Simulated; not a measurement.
Theory: DFT PBE, scalar-relativistic, plane waves, PAW.

Plane waves to 420 eV, a k mesh through Γ of 9×9×6 on the computed 5-atom cell and Gaussian smearing (0.05 eV); no spin polarisation.

```xyz
5
Lattice="4.5397 0.0000 0.0000 -2.2699 3.9315 0.0000 0.0000 0.0000 6.9963" Properties=species:S:1:pos:R:3 pbc="T T T"
Ca    0.0000    0.0000    0.0000
Cd    0.0000    2.6210    4.4358
Cd    2.2699    1.3105    2.5604
As    0.0000    2.6210    1.8204
As    2.2699    1.3105    5.1759
```

Is this geometry at equilibrium? Which atom feels the largest force?

It isn't. Atom 4 (As) feels (0.00, 0.00, -1.44) eV/Å, 1.436 eV/Å in size, and symmetry-related atoms feel the same size.

Give all forces and the stress.

```json
{"atom": "Ca1", "Fx": "0.000", "Fy": "0.000", "Fz": "0.000"}
{"atom": "Cd2", "Fx": "0.000", "Fy": "0.000", "Fz": "0.682"}
{"atom": "Cd3", "Fx": "0.000", "Fy": "0.000", "Fz": "-0.682"}
{"atom": "As4", "Fx": "0.000", "Fy": "0.000", "Fz": "-1.436"}
{"atom": "As5", "Fx": "0.000", "Fy": "0.000", "Fz": "1.436"}
```
Stress (GPa, compression positive):
```
-0.43  0.00  0.00
 0.00 -0.43  0.00
 0.00  0.00  6.02
```

The PBE single point behind this (5 atoms in its input) took 37 s (wall time) on one thread (processor not recorded). The program was a development build.
